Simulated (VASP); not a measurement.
## GaSe in VASP: convergence with PREC

Crystal: GaSe.

```
Se Ga
1.0
     3.74200    0.00000    0.00000
    -1.87100    3.24067    0.00000
     0.00000    0.00000   15.91900
Se Ga
4 4
Direct
  0.66061 0.33061 0.40056
  0.33218 0.66567 0.90114
  0.66833 0.33494 0.09973
  0.32912 0.66601 0.60034
  0.66747 0.33160 0.82339
  0.33350 0.66917 0.32346
  0.66914 0.32757 0.67697
  0.32800 0.67016 0.17723
```

The cell isn't the ideal one: atoms moved at random, drawn with an rms of 0.02 Å.

- Program: VASP 6.6.1
- Task: single point
- Functional: PBE
- Potentials or basis: VASP PAW PBE potentials, release 64 (Se_GW, Ga_d_GW)
- Cutoff: 600 eV
- k mesh: 6 × 6 × 2
- Occupations: gaussian, width 0.02 eV
- Spin: no spin polarisation

These are the settings of the first run; the series varies PREC, with any setting tied to it.

Hardware: 1 thread of Intel(R) Xeon(R) Platinum 8488C (Sapphire Rapids), with other jobs on the host.

**Question.** The values tried are Low, Medium, Single, Normal, High, Accurate, loosest first. From which on does the pressure stay within 0.1 GPa of the tightest run that finished?

**Answer.** From Medium on.

```csv
PREC,"energy less the tightest run, at zero smearing (meV/atom)",pressure (GPa),largest force (eV/Å),SCF cycles,CPU time (s),peak memory (GiB)
Low,-3.15,2.83,1.214,16,220,0.39
Medium,-0.06,2.73,1.257,16,230,0.39
Single,0.13,2.72,1.259,16,420,0.4
Normal,-0.03,2.70,1.262,16,280,0.45
High,-0.10,2.71,1.269,16,410,0.42
Accurate,0.00,2.70,1.262,16,420,0.55
```

Against the tightest run, the energy stays within 1 meV/atom from Medium on. Not settled before the last step: the largest force (to 0.005 eV/Å). The tightest run that finished is the yardstick and may itself not be fully converged.
